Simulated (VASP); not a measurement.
# TlCl, self-consistent run: which settings are enough?

TlCl, P4mm (no. 99), 2 atoms in the cell. PBEsol; PAW potentials Tl_d, Cl (PBE set). VASP 6.6.1. The cell is changed on purpose: last atom moved by 0.05 Å along z, cell strained by -1.0% along z.

Wanted: energy within 2 meV/atom; forces within 0.01 eV/Å.

What the run is for: forces.

Caution: the series after EDIFF ran at its loose choice, so their scatter is partly unfinished convergence.

POSCAR:
```
TlCl
1.0
    3.8340000000      0.0000000000      0.0000000000
    0.0000000000      3.8340000000      0.0000000000
    0.0000000000      0.0000000000      3.7956600000
Tl Cl
1 1
Direct
    0.0000000000      0.0000000000      0.0000000000
    0.5000000000      0.5000000000      0.5130412100
```

The series start from Plane-wave cutoff (eV): 340; k-point mesh: 6 × 6 × 6; Precision mode (PREC): Accurate; Electronic threshold (eV): 1e-6; Bands in all (NBANDS): 20; Aspherical gradient terms in the spheres (LASPH): yes; Electronic algorithm: ALGO=Normal; Support grid and gradient cutoff: ADDGRID=False GGA_COMPAT=False; Density mixing: defaults. Each series keeps the choices made before it, and each single choice may use up half of a tolerance.

## Plane-wave cutoff (eV)

| Plane-wave cutoff (eV) | Energy less reference (meV/atom) | Forces, largest deviation (eV/Å) | SCF iterations | Time (s) |
|---|---|---|---|---|
| 210 | 18.5 | 0.004 | 13 | 6.5 |
| 260 | 1.3 | 0.002 | 12 | 7.7 |
| 300 | -1.7 | 0.000 | 12 | 8.5 |
| 340 | -0.4 | 0.000 | 12 | 8.5 |
| 390 | -0.3 | 0.000 | 12 | 13 |
| 460 | 0.0 | 0.000 | 12 | 17 |
| 550 | 0.2 | 0.000 | 12 | 26 |
| 690 (reference) | 0.0 | 0.000 | 12 | 35 |

Chosen: 340, the loosest value from which every tighter one stays within half of the tolerance.

## k-point mesh

| k-point mesh | Energy less reference (meV/atom) | Forces, largest deviation (eV/Å) | SCF iterations |
|---|---|---|---|
| 2 × 2 × 2 | 210.7 | 0.075 | 12 |
| 3 × 3 × 3 | 1.7 | 0.002 | 13 |
| 4 × 4 × 4 | 4.3 | 0.002 | 12 |
| 5 × 5 × 5 | -0.3 | 0.000 | 12 |
| 6 × 6 × 6 | 0.2 | 0.000 | 12 |
| 7 × 7 × 7 | 0.0 | 0.000 | 12 |
| 9 × 9 × 9 | 0.0 | 0.000 | 12 |
| 11 × 11 × 12 (reference) | 0.0 | 0.000 | 12 |

Chosen: 5 × 5 × 5.

## Precision mode (PREC)

| Precision mode (PREC) | Energy less reference (meV/atom) | Forces, largest deviation (eV/Å) | SCF iterations |
|---|---|---|---|
| SingleN | -2.5 | 0.006 | 12 |
| Normal | 0.1 | 0.000 | 12 |
| Accurate (reference) | 0.0 | 0.000 | 12 |

Chosen: Normal.

## Electronic threshold (eV)

| Electronic threshold (eV) | Energy less reference (meV/atom) | Forces, largest deviation (eV/Å) | SCF iterations | Time (s) |
|---|---|---|---|---|
| 0.001 | 0.0 | 0.000 | 9 | 3.9 |
| 0.0001 | 0.0 | 0.000 | 10 | 4.6 |
| 1e-5 | 0.0 | 0.000 | 12 | 5.5 |
| 1e-6 | 0.0 | 0.000 | 12 | 4.2 |
| 1e-7 | 0.0 | 0.000 | 13 | 4.8 |
| 1e-8 (reference) | 0.0 | 0.000 | 15 | 5.8 |

Chosen: 0.001.

## Bands in all (NBANDS)

| Bands in all (NBANDS) | Energy less reference (meV/atom) | Forces, largest deviation (eV/Å) | SCF iterations | Time (s) |
|---|---|---|---|---|
| 11 | 0.0 | 0.000 | 9 | 2.7 |
| 12 | 0.0 | 0.000 | 9 | 2.8 |
| 14 | 0.0 | 0.001 | 9 | 3.2 |
| 16 | 0.0 | 0.000 | 9 | 3.4 |
| 20 | 0.0 | 0.000 | 9 | 3.9 |
| 30 (reference) | 0.0 | 0.000 | 9 | 4.6 |

Chosen: 11.

## Aspherical gradient terms in the spheres (LASPH)

| Aspherical gradient terms in the spheres (LASPH) | Energy less reference (meV/atom) | Forces, largest deviation (eV/Å) | SCF iterations | Time (s) |
|---|---|---|---|---|
| yes | 0.0 | 0.000 | 9 | 2.7 |
| no | 0.0 | 0.000 | 9 | 2.0 |

Chosen: yes; no other choice that stays within half of the tolerance saves 30 % of the time.

## Electronic algorithm

| Electronic algorithm | Energy less reference (meV/atom) | Forces, largest deviation (eV/Å) | SCF iterations | Time (s) |
|---|---|---|---|---|
| ALGO=Normal | 0.0 | 0.000 | 9 | 2.7 |
| ALGO=Fast | -0.1 | 0.000 | 10 | 2.9 |
| ALGO=VeryFast | 0.0 | 0.000 | 16 | 3.4 |
| ALGO=All ISEARCH=1 | 0.0 | 0.001 | 11 | 3.7 |
| ALGO=All ISEARCH=0 | 0.0 | 0.001 | 11 | 4.2 |
| ALGO=Damped TIME=0.4 | 0.1 | 0.004 | 14 | 4.4 |
| ALGO=Damped TIME=0.1 | 0.6 | 0.010 | 21 | 5.2 |

Chosen: ALGO=Normal.

All of these runs have EDIFF = 0.001, as chosen above, so part of the differences may be unfinished self-consistency or another electronic state.

## Support grid and gradient cutoff

| Support grid and gradient cutoff | Energy less reference (meV/atom) | Forces, largest deviation (eV/Å) | SCF iterations | Time (s) |
|---|---|---|---|---|
| ADDGRID=False GGA_COMPAT=False | 0.0 | 0.000 | 9 | 2.7 |
| ADDGRID=True GGA_COMPAT=False | 0.0 | 0.000 | 9 | 3.5 |
| ADDGRID=False GGA_COMPAT=True | 0.0 | 0.000 | 9 | 2.6 |

Chosen: ADDGRID=False GGA_COMPAT=False.

## Density mixing

| Density mixing | Energy less reference (meV/atom) | Forces, largest deviation (eV/Å) | SCF iterations | Time (s) |
|---|---|---|---|---|
| defaults | 0.0 | 0.000 | 9 | 2.7 |
| MIXPRE=2 | 0.0 | 0.000 | 9 | 2.7 |
| WC=0 | 0.0 | 0.000 | 9 | 2.5 |
| AMIX=0.8 | -0.1 | 0.000 | 9 | 2.7 |
| AMIN=0.01 | 0.0 | 0.000 | 9 | 2.4 |
| AMIX=0.1 | -0.2 | 0.000 | 11 | 2.9 |
| INIMIX=0 | 0.0 | 0.000 | 9 | 2.7 |

Chosen: defaults.

## All choices together

| Input | Energy less reference (meV/atom) | Forces, largest deviation (eV/Å) |
|---|---|---|
| the program's defaults (naive) | 4.7 | 0.004 |
| chosen settings | -0.4 | 0.000 |
| reference settings throughout | 0.0 | 0.000 |

The tolerance is met.

Values of the reference run: Forces: 0, 0, 0.005379, 0, 0, -0.005379 eV/Å.

## The input

INCAR:
```
SYSTEM = TlCl
ADDGRID = .False. ; ALGO = Normal
EDIFF = 0.001 ; EFERMI = MIDGAP
ENCUT = 340 ; GGA = PS
GGA_COMPAT = .False. ; ISIF = 2
ISMEAR = 0 ; LASPH = .True.
LCHARG = .False. ; LREAL = .False.
LWAVE = .False. ; NBANDS = 11
NELM = 120 ; PREC = Normal
SIGMA = 0.03
```

KPOINTS:
```
Automatic mesh
0
Gamma
  5 5 5
  0 0 0
```

Commands:
```
cat potpaw_PBE.64/Tl_d/POTCAR potpaw_PBE.64/Cl/POTCAR > POTCAR
mpirun -np 1 vasp_std > vasp.out
```

The chosen input took VASP 6.6.1 2.7 s on 1 core (Intel Xeon 6975P-C (Granite Rapids)), a shared host.

## An input that fails: one k point for a small cell

It runs to its end, but against the unchanged starting input it is off by 387.6 meV/atom in the energy, 0.106 eV/Å in the forces.

k mesh: 6 × 6 × 6 becomes 1 × 1 × 1.

Changes against the starting input:
```
- NELM = 120
+ NELM = 71
```
